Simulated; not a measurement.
Crystal: CaHBr.

```
Br Ca H
1.0
     3.85800    0.00000    0.00000
     0.00000    3.85800    0.00000
     0.00000    0.00000    7.91100
Br Ca H
2 2 2
Direct
  0.50000 0.00000 0.33000
  0.00000 0.50000 0.67000
  0.50000 0.00000 0.86000
  0.00000 0.50000 0.14000
  0.50000 0.50000 0.00000
  0.00000 0.00000 0.00000
```

Base run:

| Item | Value |
| --- | --- |
| Program | unnamed code |
| Functional | PBEsol |
| Potentials or basis | built-in PAW |
| Cutoff | 420 eV |
| Density cutoff | 1680 eV |
| k mesh | 7 × 7 × 4 |
| Occupations | fermi-dirac, width 0.05 eV |
| Spin | no spin polarisation |

Its results: band gap on the k mesh 3.68 eV, indirect (least direct gap 3.93 eV); pressure -0.7 GPa; largest force 1.139 eV/Å.

The run is repeated on the same cell with these changes: functional from PBEsol to LDA. What comes out?

Band gap on the k mesh 3.55 eV, indirect (least direct gap 3.81 eV); pressure -2.6 GPa; largest force 1.115 eV/Å.

LDA binds more tightly than PBEsol, so the same cell stands under less pressure.

Caveats: the k mesh misses the band edges, so the gap on the mesh is wider than the one along the path; the PAW data sets come from PBE, with cores solved anew for the run's functional, which leaves a small shift of forces and pressure; forces of over 1 eV/Å show positions far from the minimum, so gaps and moduli don't describe the material at rest.

Not every run made on this cell is shown here.

Wall-clock times with 6 atoms in the input: PBEsol band structure, 23 s; LDA band structure, 28 s. They ran on 2 threads of Intel Xeon at 2.5 GHz (Skylake/Cascade Lake). Launch command: `dft run input.yaml --threads 2 --pin off --max-ram 5632MiB --backend cpu --events-out ev --progress --plain --runs-dir out`. This isn't a like-for-like benchmark. The hosts were shared with other jobs. The program was a development build.
